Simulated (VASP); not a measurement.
ScAs:

```
Sc As
1.0
     0.00000    2.73200    2.73200
     2.73200    0.00000    2.73200
     2.73200    2.73200    0.00000
Sc As
1 1
Direct
  0.00000 0.00000 0.00000
  0.50000 0.50000 0.50000
```

```yaml
Program: VASP 6.6.1
Task: relaxation of cell and atoms
Functional: AM05
Potentials_or_basis: VASP PAW PBE potentials, release 64 (Sc_sv, As)
Cutoff: 600 eV
k_mesh: 12 × 12 × 12
Occupations: methfessel-paxton, width 0.1 eV
Spin: no spin polarisation
```

At the start: pressure -2.3 GPa; volume 20.39 Å³/atom.

Problem. How do energy, volume and symmetry change on relaxing?

Solution. Over 3 steps the energy falls by 3.9 meV/atom and the volume is 19.86 Å³/atom (-2.6 %); space group Fm-3m (No. 225, to 0.05 Å).

The path:
```
step  energy change (eV)  largest force (eV/Å)  pressure (GPa)  volume (Å³)
   1              0.0000                0.0000           -2.27        40.78
   2             -0.0049                0.0000            1.49        39.10
   3             -0.0077                0.0000            0.00        39.72
```

Final structure:
```
Sc As
1.0
     0.00000    2.70810    2.70810
     2.70810    0.00000    2.70810
     2.70810    2.70810    0.00000
Sc As
1 1
Direct
  0.00000 0.00000 0.00000
  0.50000 0.50000 0.50000
```

Caveat: the PAW data sets were made with another functional, which shifts forces and pressure a little.

Run time: the AM05 cell relaxation behind this (2 atoms in its input) needed 71 s (wall time) on one MPI rank of Intel Xeon Platinum 8259CL (Skylake/Cascade Lake). Launch command: `mpirun -np 1 vasp_std > vasp.out`. The host was shared, so the time is rough.
